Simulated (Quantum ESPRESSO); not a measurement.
The system is TiMo.

```
Mo Ti
1.0
     1.59357   -2.36042    0.00000
     1.59357    2.36042    0.00000
     0.00000    0.00000    4.25072
Mo Ti
1 1
Direct
  0.00000 0.00000 0.00000
  0.50000 0.50000 0.50000
```

The cell comes from a database or a generator and needn't be the stable form of this composition.

* Program: Quantum ESPRESSO 7.5
* Task: relaxation of cell and atoms
* Functional: PBEsol
* Potentials or basis: GBRV 1.5 PBEsol
* Cutoff: 612 eV
* Density cutoff: 4898 eV
* k mesh: 10 × 10 × 6
* Occupations: fermi-dirac, width 0.05 eV
* Spin: no spin polarisation

At the start: pressure -7.0 GPa; volume 15.99 Å³/atom.

Q: How do energy, volume and symmetry change on relaxing?

A: Over 28 steps the energy falls by 14.4 meV/atom and the volume is 15.35 Å³/atom (-4.0 %); space group Cmmm (No. 65, to 0.05 Å).

Step by step:
```tsv
step	energy change (eV)	largest force (eV/Å)	pressure (GPa)	volume (Å³)
1	0.0000	0.0000	-6.98	31.98
2	-0.0124	0.0000	-5.25	31.65
3	-0.0251	0.0000	-2.08	31.07
4	-0.0253	0.0000	1.91	30.42
5	-0.0255	0.0000	1.78	30.44
6	-0.0261	0.0000	1.52	30.48
7	-0.0268	0.0000	1.16	30.54
8	-0.0274	0.0000	0.73	30.61
9	-0.0279	0.0000	0.25	30.69
10	-0.0282	0.0000	-0.21	30.76
11	-0.0283	0.0000	-0.60	30.82
12	-0.0283	0.0000	-0.59	30.82
13	-0.0283	0.0000	-0.57	30.82
14	-0.0283	0.0000	-0.54	30.81
15	-0.0284	0.0000	-0.50	30.81
16	-0.0284	0.0000	-0.46	30.80
17	-0.0284	0.0000	-0.40	30.79
18	-0.0285	0.0000	-0.34	30.78
19	-0.0285	0.0000	-0.27	30.77
20	-0.0285	0.0000	-0.18	30.75
21	-0.0285	0.0000	-0.08	30.74
22	-0.0286	0.0000	0.02	30.72
23	-0.0286	0.0000	0.13	30.71
24	-0.0286	0.0000	0.22	30.69
25	-0.0286	0.0000	0.28	30.68
26	-0.0286	0.0000	0.29	30.68
27	-0.0287	0.0000	0.25	30.69
28	-0.0287	0.0000	0.17	30.70
```

Final structure:
```
CELL_PARAMETERS angstrom
1.57384 -2.30274 0.00000
1.57384 2.30274 0.00000
0.00000 0.00000 4.23576
ATOMIC_POSITIONS crystal
Mo 0.00000 0.00000 0.00000
Ti 0.50000 0.50000 0.50000
```

Timing: the PBEsol cell relaxation behind this (2 atoms in its input) needed 13 min of wall time on 2 MPI ranks of Arm Neoverse V2. The host was shared, so the time is rough.
